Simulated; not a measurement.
The system is WO3.

```xyz
12
Lattice="7.2980 0.0000 0.0000 -3.6490 6.3203 0.0000 0.0000 0.0000 3.8990" Properties=species:S:1:pos:R:3 pbc="T T T"
W    -1.8245    3.1601    0.0000
W     1.8245    3.1601    0.0000
W     3.6490    0.0000    0.0000
O     2.3208    1.3399    0.0000
O    -1.3282    4.9804    0.0000
O     3.6490    3.6405    0.0000
O     1.3282    4.9804    0.0000
O     4.9772    1.3399    0.0000
O     0.0000    2.6798    0.0000
O    -1.8245    3.1601    1.9495
O     1.8245    3.1601    1.9495
O     3.6490    0.0000    1.9495
```

```yaml
Program: an electronic-structure code
Task: relaxation of cell and atoms
Functional: PBEsol
Potentials_or_basis: built-in PAW
Cutoff: "420 eV (not typed: the program's choice for these potentials)"
k_mesh: 3 × 3 × 5
Occupations: fermi-dirac, width 0.05 eV
Spin: no spin polarisation
Hubbard_terms: W d U = 4 eV
```

At the start: volume 14.99 Å³/atom.

Problem. Where does the relaxation end?

Solution. It ends after 7 steps; space group P6/mmm (No. 191, to 0.05 Å).

Step by step:
```tsv
step	energy change (eV)	largest force (eV/Å)	volume (Å³)
1	0.0000	0.1052	179.84
2	-0.2692	0.0574	179.69
3	-0.2699	0.0037	179.77
4	-0.2700	0.0000	179.75
5	-0.2740	0.0001	179.75
6	-0.2739	0.0002	179.79
7	-0.2739	0.0002	179.79
```

Final structure:
```xyz
12
Lattice="7.3909 0.0000 0.0000 -3.6954 6.4007 0.0000 0.0000 0.0000 3.8006" Properties=species:S:1:pos:R:3 pbc="T T T"
W    -1.8477    3.2003    0.0000
W     1.8477    3.2003    0.0000
W     3.6954    0.0000    0.0000
O     2.3772    1.3725    0.0000
O    -1.3182    5.0282    0.0000
O     3.6954    3.6557    0.0000
O     1.3182    5.0282    0.0000
O     5.0136    1.3725    0.0000
O     0.0000    2.7450    0.0000
O    -1.8477    3.2003    1.9003
O     1.8477    3.2003    1.9003
O     3.6954    0.0000    1.9003
```

Caveat: the plane-wave basis is chosen anew once the cell has moved, so the energies of steps on either side of that aren't comparable; the pressure holds a Pulay correction of +0.6 GPa for the finite cutoff; the PAW data sets come from PBE, with cores solved anew for the run's functional, which leaves a small shift of forces and pressure.

A run of the PBEsol+U cell relaxation behind this (12 atoms in its input) took 18 s on 4 threads of Arm Neoverse V1, with a peak memory of 0.62 GiB. Command: `dft run input.yaml --threads 4 --pin off --max-ram 11264MiB --backend cpu --events-out ev --progress --plain --runs-dir out`. The host was shared, and the program was a development build.
